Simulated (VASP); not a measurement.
Wanted: the native input for a VASP 6.6.1 run.

```
Task                   : single point
Functional             : PBE
Potentials or basis    : VASP PAW PBE potentials, release 64 (Sc_sv, Al)
Cutoff                 : 520 eV
k mesh                 : 12 × 12 × 12
Occupations            : gaussian, width 0.1 eV
Spin                   : no spin polarisation
Dipole correction      : no
Further INCAR settings : ALGO = Fast; EDIFF = 1e-06; NBANDS = 14
```

The structure of ScAl lies in POSCAR:

```
ScAl
1.0
    3.5142633900      0.0000000000      0.0000000000
    0.0000000000      3.5142633900      0.0000000000
    0.0000000000      0.0000000000      3.5142633900
Sc Al
1 1
Direct
    0.5000000000      0.5000000000      0.5000000000
    0.0000000000      0.0000000000      0.0000000000
```

The cell comes from a database or a generator and needn't be the stable form of this composition.

The cell isn't the ideal one: equal strain along all axes, cell held, atoms relaxed: +4.0 %.

One way to write it, as run:

INCAR

```
ALGO     = Fast           # electronic algorithm
EDIFF    = 1E-6           # SCF threshold, eV
ENCUT    = 520            # plane-wave cutoff, eV
GGA      = PE             # functional
ISIF     = 2              # what is computed and relaxed
ISMEAR   = 0              # smearing method
LASPH    = True           # aspherical terms in the spheres
LCHARG   = False          # write CHGCAR
LREAL    = False          # projectors in reciprocal space
LWAVE    = False          # write WAVECAR
NBANDS   = 14             # bands
NELM     = 60             # most SCF steps
PREC     = Accurate       # precision mode
SIGMA    = 0.1            # smearing width, eV
```

KPOINTS

```
k-points
0
Gamma
  12 12 12
```

Potentials or basis: VASP PAW PBE potentials, release 64 (Sc_sv, Al).

The run is started by

```bash
$ cat potpaw_PBE.64/Sc_sv/POTCAR potpaw_PBE.64/Al/POTCAR > POTCAR
$ mpirun -np 1 vasp_std > vasp.out
```

Results of the run:

* Pressure: -7.0 GPa
* Band gap on the k mesh: none (metal or under the smearing width)

It took 39 s on 1 thread of Intel(R) Xeon(R) Platinum 8488C (Sapphire Rapids), on a shared host, peak memory 0.18 GiB.
